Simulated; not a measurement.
Crystal: Ti2Cd.

```
Cd Ti
1.0
    -1.43250    1.43250    6.71000
     1.43250   -1.43250    6.71000
     1.43250    1.43250   -6.71000
Cd Ti
1 2
Direct
  0.00000 0.00000 0.00000
  0.67600 0.67600 0.00000
  0.32400 0.32400 0.00000
```

| Quantity | Value |
| --- | --- |
| Program | unnamed code |
| Task | relaxation of cell and atoms |
| Functional | revPBE |
| Potentials or basis | built-in PAW |
| Cutoff | 420 eV (not typed: the program's choice for these potentials) |
| k mesh | 13 × 13 × 13 |
| Occupations | fermi-dirac, width 0.05 eV |
| Spin | no spin polarisation |

At the start: volume 18.36 Å³/atom.

Task: Where does the relaxation end?

Result: It ends after 5 steps and the volume is 18.94 Å³/atom (+3.2 %); space group I4/mmm (No. 139, to 0.05 Å).

The path:
```
step  energy change (eV)  largest force (eV/Å)  volume (Å³)
   1              0.0000                0.1722        55.08
   2             -0.0024                0.1670        58.46
   3             -0.0168                0.0004        56.95
   4             -0.0170                0.0015        56.82
   5             -0.0174                0.0015        56.82
```

Final structure:
```
CELL_PARAMETERS angstrom
-1.44471 1.44471 6.80605
1.44471 -1.44471 6.80605
1.44471 1.44471 -6.80605
ATOMIC_POSITIONS crystal
Cd 0.00000 0.00000 0.00000
Ti 0.67792 0.67792 0.00000
Ti 0.32208 0.32208 0.00000
```

Caveat: the plane-wave basis is chosen anew once the cell has moved, so the energies of steps on either side of that aren't comparable; the PAW data sets come from PBE, with cores solved anew for the run's functional, which leaves a small shift of forces and pressure.

Run time: the revPBE cell relaxation behind this (3 atoms in its input) took 41 s on 2 threads of Arm Neoverse V2, with a peak memory of 0.54 GiB. Command: `dft run input.yaml --threads 2 --pin off --max-ram 5632MiB --backend cpu --events-out ev --progress --plain --runs-dir out`. The host was shared, and the program was a development build.
